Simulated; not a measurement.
**AgP2: structures and pressure**

Level of theory: DFT PBE, scalar-relativistic, plane waves, PAW. Settings: cutoff 420 eV, Γ-centred meshes no coarser than 0.19 Å⁻¹ for metals and 0.3 Å⁻¹ for insulators (2π included), Gaussian smearing.

These are static lattice energies at zero pressure. The comparison covers the computed candidates alone. The k mesh leaves about 4 meV/atom of noise in metals.  Against the elements the lowest lies at -0.04 eV/atom.

4 of the 4 relaxed structures, chosen for unlike contacts. Contacts of a pair count up to 1.25 times its shortest distance.

```csv
cell,type or group,contacts,shortest Ag–P (Å),V (Å³/atom),gap on mesh (eV),ΔE (meV/atom)
A,R3m,Ag: 6 Ag + 7 P; P: 3.5 Ag + 3 P,2.75,17.17,0.00,228
B,I4/mcm,Ag: 2 Ag + 8 P; P: 4 Ag + 1 P,2.85,17.77,0.00,452
C,fluorite,Ag: 8 P; P: 4 Ag,2.64,18.94,0.00,619
D,P2_1/c,Ag: 3 Ag + 4 P; P: 2 Ag + 2.5 P,2.50,19.29,0.66,0
```

Problem. With H = E + PV at fixed volumes, which structure takes over first under pressure?

Solution. Enthalpies over D in meV/atom, with 1 GPa Å³ = 6.24 meV:

```csv
P (GPa),A,B,C
0,228,452,619
9,109,367,599
27,-129,197,561
```

A (R3m) crosses zero first, at 228 / (6.24 × 2.12) = 17 GPa. This holds only while the pressure stays small beside the bulk moduli; compression, and phases that weren't computed, would shift it.

Run times: 8 of the runs behind this took 4.6 s to 2.5 min of wall time each (median 39 s), on 1 to 4 threads of various Arm Neoverse and Intel Xeon processors (where recorded). Some hosts were shared, so the times are rough. The program was a development build.
